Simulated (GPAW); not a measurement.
## MgSe: changing the functional

```
Se Mg
1.0
     0.00000    2.96893    2.96893
     2.96893    0.00000    2.96893
     2.96893    2.96893    0.00000
Se Mg
1 1
Direct
  0.75000 0.75000 0.75000
  0.00000 0.00000 0.00000
```

The cell comes from a database or a generator and needn't be the stable form of this composition.

Kept alike: task band structure; k mesh 8 × 8 × 8; occupations fermi-dirac, width 0.05 eV; no spin polarisation. Program: GPAW, potentials by row: the program's PAW data sets (release 1.2.1) made for this functional (LDA); PAW data sets generated for this functional (PBEsol); GPAW PAW data sets (gpaw-data 1.2.1) (r2SCAN), cutoff 800 eV. The mesh is that of the run's cell of 2 atoms. No spin-orbit coupling.

| run | band gap (eV) | pressure (GPa) |
| --- | --- | --- |
| A | 3.362 | 0.33 |
| B | 2.410 | -1.57 |
| C | 2.527 | 0.04 |

Pressure is positive in compression; the values hold the error of the finite cutoff, so their zero can differ a little from the energy's minimum. Spin-orbit coupling, left out here, moves the band edges of heavy atoms and can close or invert small gaps. Gaps are the smaller of the mesh's and the band path's.

Task: The runs differ in the functional (and the potentials named above) alone: LDA; PBEsol; r2SCAN. Which run is which?

Result: Run A is r2SCAN; run B is LDA; run C is PBEsol. The band gap runs from 2.410 (LDA) to 3.362 eV (r2SCAN). The pressure runs from -1.57 (LDA) to 0.33 GPa (r2SCAN).

Wall time of the runs with 2 atoms in the input: LDA band structure, 62 s; PBEsol band structure, 65 s; r2SCAN band structure, 3.5 min. They ran on one thread of Intel Xeon Platinum 8488C (Sapphire Rapids). This isn't a like-for-like benchmark. The hosts were shared with other jobs.
